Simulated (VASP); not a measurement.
HfS2: single point with PBE

HfS2:

```
Hf S
1.0
     3.63966    0.00000    0.00000
    -1.81983    3.15204    0.00000
     0.00000    0.00000    6.05556
Hf S
1 2
Direct
  0.00000 0.00000 0.00000
  0.33333 0.66667 0.23605
  0.66667 0.33333 0.76395
```

The cell is a database's computed one.

```yaml
Program: VASP 6.6.1
Task: single point
Functional: PBE
Potentials_or_basis: VASP PAW PBE potentials, release 64 (Hf, S)
Cutoff: 500 eV
k_mesh: 8 × 8 × 5
Occupations: gaussian, width 0.02 eV
Spin: no spin polarisation
```

```yaml
Pressure: 0.9 GPa
Largest_force: 0.116 eV/Å
Band_gap_on_the_k_mesh: 1.20 eV, indirect (least direct gap 1.91 eV)
```

Forces on the atoms (eV/Å):
```
Hf   0.000  0.000  0.000
S    0.000  0.000  0.116
S    0.000  0.000 -0.116
```

Stress tensor (GPa, compression positive):
```
0.50 0.00 0.00
0.00 0.50 0.00
0.00 0.00 1.71
```

Levels at points of the mesh, in eV from the valence-band top:
```tsv
k point	band 4	band 5	band 6	band 7	band 8	band 9	band 10	band 11	band 12
(0.00, 0.00, 0.00)	-2.73	-2.73	-0.06	-0.04	-0.04	2.01	2.01	2.68	5.55
(0.50, 0.00, 0.00)	-2.84	-2.42	-2.38	-1.74	-1.23	1.32	4.03	4.05	6.69
```

Wall time 50 s on 1 thread of Intel(R) Xeon(R) Platinum 8488C (Sapphire Rapids), with other jobs on the host, peak memory 0.2 GiB.

The gap isn't set beside the measured one, since this odd mesh misses points on the zone boundary.

Caveat: spin-orbit coupling is left out, which moves the levels of the heavy elements; an odd mesh through Γ misses points on the zone boundary, where band edges often lie; this functional lacks dispersion, which binds the layers, so the pressure and a relaxed spacing across them are unreliable.
